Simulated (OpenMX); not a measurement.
Crystal: TlBr.

```
Tl Br
1.0
     3.98000    0.00000    0.00000
     0.00000    3.98000    0.00000
     0.00000    0.00000    3.98000
Tl Br
1 1
Cartesian
  0.0000 0.0000 0.0000
  1.9900 1.9900 1.9900
```

Base run:

| Property | Result |
| --- | --- |
| Program | OpenMX 3.8.5 |
| Functional | PBE |
| Potentials or basis | OpenMX 2013 PBE set, Tl8.0-s3p2d2f2, Br7.0-s3p2d2f1, grid cutoff 500 Ry |
| k mesh | 7 × 7 × 7 |
| Occupations | fermi-dirac, width 0.05 eV |
| Spin | no spin polarisation |

Its results: pressure 1.5 GPa.

Q: The run is repeated on the same cell with these changes: functional from PBE to LDA; potentials or basis from OpenMX 2013 PBE set, Tl8.0-s3p2d2f2, Br7.0-s3p2d2f1, grid cutoff 500 Ry to OpenMX 2013 LDA set, Tl8.0-s3p2d2f1, Br7.0-s3p2d2, grid cutoff 500 Ry. What comes out?

A: Pressure -2.3 GPa.

Caveats: the basis of atomic orbitals isn't converged, which shifts pressures, moduli and gaps.

Wall time of the runs with 2 atoms in the input: LDA band structure, 95 s; PBE band structure, 2.7 min. They ran on one thread of Arm Neoverse V2. Launch command: `openmx TlBr.dat -nt 1 > TlBr.std`. This isn't a like-for-like benchmark. The hosts were shared, so the times are rough.
